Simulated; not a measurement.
## TiPbO3 under changes of volume

One of the cells (12.901 Å³/atom); the others are scaled copies at fixed shape and fractional positions:

```
CELL_PARAMETERS angstrom
3.87955 0.00000 0.00000
0.00000 3.87955 0.00000
0.00000 0.00000 4.28589
ATOMIC_POSITIONS crystal
Pb 0.00000 0.00000 0.12359
Ti 0.50000 0.50000 0.58251
O 0.50000 0.50000 0.99578
O 0.50000 0.00000 0.49416
O 0.00000 0.50000 0.49416
```

The cell is a database's computed one.

* Program: an electronic-structure code
* Functional: r2SCAN
* Potentials or basis: PseudoDojo standard (PBE files)
* Cutoff: 1143 eV
* Density cutoff: 4572 eV
* k mesh: 7 × 7 × 6
* Occupations: fermi-dirac, width 0.05 eV
* Spin: no spin polarisation

| volume (Å³/atom) | energy over the lowest point (meV/atom) | pressure (GPa) | gap on the mesh (eV) | largest force (eV/Å) |
| --- | --- | --- | --- | --- |
| 12.127 | 20.37 | 10.6 | 2.48 | 0.785 |
| 12.385 | ? | ? | ? | ? |
| 12.643 | 0.46 | 2.1 | 2.51 | 0.112 |
| 12.901 | 0.00 | -1.5 | 2.51 | 0.282 |
| 13.159 | 5.02 | -4.7 | 2.52 | 0.591 |
| 13.417 | 14.96 | -7.6 | 2.52 | 0.880 |
| 13.675 | 29.33 | -10.2 | 2.52 | 1.151 |

Problem. What does the run at 12.385 Å³/atom give?

Solution. Energy over the lowest point 7.02 meV/atom; pressure 6.1 GPa; gap on the mesh 2.50 eV; largest force 0.404 eV/Å.

Worked out: A Birch-Murnaghan fit of order 3 (a polynomial in V^(-2/3)) to the other rows has its minimum at 12.79 Å³/atom with B0 = V·E''(V) = 176 GPa and B' = 4.3 at fixed shape and positions, which overstates the stiffness. It gives 7.02 meV/atom at 12.385 Å³/atom, against the run's 7.02, and -dE/dV = 6.1 GPa, against 6.1. A parabola through the other rows of the gap, of slope 0.613 eV per unit of ln V there, gives 2.50 eV, against the run's 2.50.

Energies are extrapolated to zero smearing.


A mesh can miss the band edges.

Time and hardware: 7 timed runs behind this (r2SCAN single point; inputs of 5 atoms) needed 22 to 29 s of wall time each (median 23 s), on 2 threads of Arm Neoverse V2. Launch command: `dft run input.yaml --threads 2 --pin off --max-ram 5120MiB --backend cpu --events-out ev --progress --plain --runs-dir out`. The hosts were shared, so the times are rough. The program was a development build.
